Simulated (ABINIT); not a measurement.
# Li2O (Fm-3m) in ABINIT: settings compared, part 2 of 2

ABINIT 10.8.3 (patched build). The steps go on from the part before.

### 5 Single point, WC

Contents of run.abi:

```
pp_dirpath "./"
pseudos "O.GGA_PBE-JTH.xml, Li.GGA_PBE-JTH.xml"

acell 3*1.0
rprim
     0.0000000000     4.3971175137     4.3971175137
     4.3971175137     0.0000000000     4.3971175137
     4.3971175137     4.3971175137     0.0000000000
ntypat 2
znucl 8 3
natom 3
typat 1 2 2
xcart
     0.0000000000     0.0000000000     0.0000000000
     2.1985587568     2.1985587568     2.1985587568
     6.5956762705     6.5956762705     6.5956762705

ecut 28.0
pawecutdg 50.0
pawxcdev 0

kptopt 1
ngkpt 10 10 10
nshiftk 1
shiftk 0.0 0.0 0.0

ixc 23

nband 10
occopt 3
tsmear 0.05 eV

nstep 100
tolvrs 1.0e-9

iomode 3
prtwf 0
prteig 0
prtebands 0
enunit 1
prtden 1
prtvha 1
prtvclmb 1
prtpot 1
```

Potentials or basis: JTH PAW PBE v2.0.

Started as:

```sh
$ abinit run.abi > log 2>&1
```

run.abo:

```text
.Version 10.8.3 of ABINIT
 Symmetries : space group Fm -3 m (#225); Bravais cF (face-center cubic)
================================================================================
 Values of the parameters that define the memory need of the present run
     intxc =       0    ionmov =       0      iscf =      17    lmnmax =       9
     lnmax =       5     mgfft =      30  mpssoang =       2    mqgrid =    3001
     natom =       3  nloc_mem =       2    nspden =       1   nspinor =       1
    nsppol =       1      nsym =      48    n1xccc =       1    ntypat =       2
    occopt =       3   xclevel =       2
       mpw =        1224          nfft =       27000          nkpt =          47
 PAW method is used; the additional fine FFT grid is defined by:
   mgfftf=        40    nfftf =     64000
================================================================================
================================================================================

--------------------------------------------------------------------------------
------------- Echo of variables that govern the present computation ------------
--------------------------------------------------------------------------------
 -outvars: echo values of preprocessed input variables --------
            acell      1.0000000000E+00  1.0000000000E+00  1.0000000000E+00 Bohr
              amu      1.59994000E+01  6.94100000E+00
             ecut      2.80000000E+01 Hartree
           enunit           1
              ixc          23
         kptrlatt       10    0    0      0   10    0      0    0   10
          kptrlen      6.21846322E+01
            natom           3
            nband          10
            ngfft          30      30      30
          ngfftdg          40      40      40
             nkpt          47
            nstep         100
             nsym          48
           ntypat           2
           occopt           3
        pawecutdg      5.00000000E+01 Hartree
         pawxcdev           0
        prtebands           0
           prteig           0
           prtpot           1
         prtvclmb           1
           prtvha           1
            prtwf           0
            rprim      0.0000000000E+00  4.3971175137E+00  4.3971175137E+00
                       4.3971175137E+00  0.0000000000E+00  4.3971175137E+00
                       4.3971175137E+00  4.3971175137E+00  0.0000000000E+00
          spgroup         225
           tolvrs      1.00000000E-09
           tsmear      1.83746611E-03 Hartree
            typat      1  2  2
           useylm           1
           xangst      0.0000000000E+00  0.0000000000E+00  0.0000000000E+00
                       1.1634271902E+00  1.1634271902E+00  1.1634271902E+00
                       3.4902815705E+00  3.4902815705E+00  3.4902815705E+00
            xcart      0.0000000000E+00  0.0000000000E+00  0.0000000000E+00
                       2.1985587568E+00  2.1985587568E+00  2.1985587568E+00
                       6.5956762705E+00  6.5956762705E+00  6.5956762705E+00
             xred      0.0000000000E+00  0.0000000000E+00  0.0000000000E+00
                       2.5000000000E-01  2.5000000000E-01  2.5000000000E-01
                       7.5000000000E-01  7.5000000000E-01  7.5000000000E-01
            znucl        8.00000    3.00000

================================================================================

 chkinp: Checking input parameters for consistency.

================================================================================
== DATASET  1 ==================================================================

--- !DatasetInfo
iteration_state: {dtset: 1, }
[... 102 lines left out ...]
- [ -0.00000000E+00,  -0.00000000E+00,  -0.00000000E+00, ]
force_length_stats: {min:   0.00000000E+00, max:   0.00000000E+00, mean:   0.00000000E+00, }
...

 Integrated electronic density in atomic spheres:
 ------------------------------------------------
 Atom  Sphere_radius  Integrated_density
    1        1.41465          4.51522787
    2        1.60265          2.13038776
    3        1.60265          2.13038776

================================================================================

 ----iterations are completed or convergence reached----

 Mean square residual over all n,k,spin=   16.775E-08; max=  78.772E-06
 reduced coordinates (array xred) for    3 atoms
       0.000000000000      0.000000000000      0.000000000000
       0.250000000000      0.250000000000      0.250000000000
       0.750000000000      0.750000000000      0.750000000000
 rms dE/dt=  0.0000E+00; max dE/dt=  0.0000E+00; dE/dt below (all hartree)
    1       0.000000000000      0.000000000000      0.000000000000
    2       0.000000000000      0.000000000000      0.000000000000
    3       0.000000000000      0.000000000000      0.000000000000

 cartesian coordinates (angstrom) at end:
    1      0.00000000000000     0.00000000000000     0.00000000000000
    2      1.16342719016697     1.16342719016697     1.16342719016697
    3      3.49028157050090     3.49028157050090     3.49028157050090

 cartesian forces (hartree/bohr) at end:
    1     -0.00000000000000    -0.00000000000000    -0.00000000000000
    2     -0.00000000000000    -0.00000000000000    -0.00000000000000
    3     -0.00000000000000    -0.00000000000000    -0.00000000000000
 frms,max,avg= 0.0000000E+00 0.0000000E+00   0.000E+00  0.000E+00  0.000E+00 h/b

 cartesian forces (eV/Angstrom) at end:
    1     -0.00000000000000    -0.00000000000000    -0.00000000000000
    2     -0.00000000000000    -0.00000000000000    -0.00000000000000
    3     -0.00000000000000    -0.00000000000000    -0.00000000000000
 frms,max,avg= 0.0000000E+00 0.0000000E+00   0.000E+00  0.000E+00  0.000E+00 e/A
 length scales=  1.000000000000  1.000000000000  1.000000000000 bohr
              =  0.529177210544  0.529177210544  0.529177210544 angstroms
 Fermi (or HOMO) energy (eV) =   2.77119   Average Vxc (eV)=  -9.54590
 Eigenvalues (   eV  ) for nkpt=  47  k points:
 kpt#   1, nband= 10, wtk=  0.00100, kpt=  0.0000  0.0000  0.0000 (reduced coord)
 -42.55075  -42.23390  -15.26456    0.05256    0.05256    0.05256    5.02738   11.78232
  11.78232   11.78232
 prteigrs : prtvol=0 or 1, do not print more k-points.

--- !EnergyTerms
iteration_state     : {dtset: 1, }
comment             : Components of total free energy in Hartree
kinetic             :  1.08386546863643E+01
hartree             :  7.06757288511392E+00
xc                  : -4.27213955413972E+00
Ewald energy        : -1.84744399461134E+01
psp_core            :  1.13188205383325E+00
local_psp           : -2.04507307643528E+01
PAW spherical_terms : -7.06419755973138E+00
internal            : -3.12233981990259E+01
'-kT*entropy'       :  9.39953108989035E-16
total_energy        : -3.12233981990259E+01
total_energy_eV     : -8.49631948305761E+02
...

--- !EnergyTermsDC
iteration_state     : {dtset: 1, }
comment             : '"Double-counting" decomposition of free energy'
band_energy         : -7.59168037676098E+00
Ewald energy        : -1.84744399461134E+01
psp_core            :  1.13188205383325E+00
xc_dc               : -5.77487131323036E+00
PAW spherical_terms : -5.14288480846129E-01
internal            : -3.12233980631177E+01
'-kT*entropy'       :  9.39953108989035E-16
total_energy_dc     : -3.12233980631177E+01
total_energy_dc_eV  : -8.49631944607510E+02
...

--- !EnergyTermsWithPAWCore
iteration_state     : {dtset: 1, }
comment             : 'Components of total free energy, including PAW core contributions'
Total energy        : -9.02413160218207E+01
Total energy DC     : -9.02413158859125E+01
Total energy (eV)   : -2.45559130561540E+03
Total energy DC (eV): -2.45559130191715E+03
...

 Cartesian components of stress tensor (hartree/bohr^3)
  sigma(1 1)=  1.19726984E-04  sigma(3 2)=  0.00000000E+00
  sigma(2 2)=  1.19726984E-04  sigma(3 1)=  0.00000000E+00
  sigma(3 3)=  1.19726984E-04  sigma(2 1)=  0.00000000E+00

-Cartesian components of stress tensor (GPa)         [Pressure= -3.5225E+00 GPa]
- sigma(1 1)=  3.52248947E+00  sigma(3 2)=  0.00000000E+00
- sigma(2 2)=  3.52248947E+00  sigma(3 1)=  0.00000000E+00
- sigma(3 3)=  3.52248947E+00  sigma(2 1)=  0.00000000E+00

== END DATASET(S) ==============================================================
================================================================================

 -outvars: echo values of variables after computation  --------
            acell      1.0000000000E+00  1.0000000000E+00  1.0000000000E+00 Bohr
           etotal     -3.1223398063E+01
            fcart     -0.0000000000E+00 -0.0000000000E+00 -0.0000000000E+00
                      -0.0000000000E+00 -0.0000000000E+00 -0.0000000000E+00
                      -0.0000000000E+00 -0.0000000000E+00 -0.0000000000E+00
            rprim      0.0000000000E+00  4.3971175137E+00  4.3971175137E+00
                       4.3971175137E+00  0.0000000000E+00  4.3971175137E+00
                       4.3971175137E+00  4.3971175137E+00  0.0000000000E+00
           strten      1.1972698365E-04  1.1972698365E-04  1.1972698365E-04
                       0.0000000000E+00  0.0000000000E+00  0.0000000000E+00
           xangst      0.0000000000E+00  0.0000000000E+00  0.0000000000E+00
                       1.1634271902E+00  1.1634271902E+00  1.1634271902E+00
                       3.4902815705E+00  3.4902815705E+00  3.4902815705E+00
             xred      0.0000000000E+00  0.0000000000E+00  0.0000000000E+00
                       2.5000000000E-01  2.5000000000E-01  2.5000000000E-01
                       7.5000000000E-01  7.5000000000E-01  7.5000000000E-01
 Calculation completed.
```

Results:

```yaml
Free_energy: -849.6319 eV
Pressure: -3.5 GPa
Band_gap_on_the_k_mesh: 4.80 eV, indirect (least direct gap 4.97 eV)
Valence_electrons_inside_the_program's_atomic_spheres: O 4.52; Li 2.13
```

Caveat: the PAW data sets were made with another functional, which shifts forces and pressure a little. A k mesh can miss the band edges.

### 6 Overview

```csv
level,gap on the mesh (eV),pressure (GPa)
SCAN,5.60,-4.7
revPBE,5.04,1.3
PW91,4.97,-1.8
WC,4.80,-3.5
```

Alike in all rows: task single point; potentials or basis JTH PAW PBE v2.0; no spin polarisation; cell as given; k mesh 10 × 10 × 10; cutoff (eV) 762; smearing fermi-dirac 0.05 eV.

On the cell as given the gap runs from 4.80 eV (WC) to 5.60 eV (SCAN). The pressure there spans -4.7 GPa (SCAN) to 1.3 GPa (revPBE); a positive pressure means that this level wants a larger cell, a negative one a smaller.

Caveats: the PAW data sets were made with another functional, which shifts forces and pressure a little; totals of a meta-GGA on PAW files have another zero than those of a GGA (some runs).

Total energies depend on the potentials used, so only differences within one code and one set of settings carry meaning.
